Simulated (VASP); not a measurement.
# HfS₂: self-consistent run

HfS₂, sheet, 3 atoms in the cell. AM05; PAW potentials S, Hf_pv (PBE set).

What the run is for: a run that is hard to end; Accuracy asked: standard; Way to the ground state: all bands at once from scratch.

## Input

INCAR:
```
  ALGO = All
  DIPOL = 0.5 0.5 0.500
  EDIFF = 1E-6
  EFERMI = MIDGAP
  ENCUT = 400
  GGA = AM
  GGA_COMPAT = F
  IDIPOL = 3
  ISEARCH = 1
  ISIF = 0
  ISMEAR = 0
  LASPH = T
  LCHARG = F
  LDIPOL = T
  LREAL = F
  LWAVE = F
  NELM = 100
  NELMDL = -8
  PREC = Accurate
  SIGMA = 0.03
```

KPOINTS:
```
k-points
0
Gamma
  5 5 1
```

POSCAR:
```
HfS2
1.0
    3.6396641800      0.0000000000      0.0000000000
   -1.8198320900     -3.1520416411      0.0000000000
    0.0000000000      0.0000000000    -18.8588062143
S Hf
2 1
Direct
    0.0000000000      1.0000000000      0.4242050058
    0.3333333334      0.6666666666      0.5757949942
    0.6666666667      0.3333333333      0.5000000000
```

Commands:
```
cat potpaw_PBE.64/S/POTCAR potpaw_PBE.64/Hf_pv/POTCAR > POTCAR
mpirun -np 1 vasp_std > vasp.out
```

## Result

- Gap on the mesh (eV): 1.321
- Fermi level (eV): -3.276

Levels at the zone centre (eV from the valence top there):

| 1 | 2 | 3 |
|---|---|---|
| -0.000 | 0.000 | 2.011 |

The largest force is 0.116 eV/A.

VASP 6.6.1 took 204 s on 1 core (Intel Xeon Platinum 8259CL @ 2.50GHz (Skylake/Cascade Lake)), a shared host.
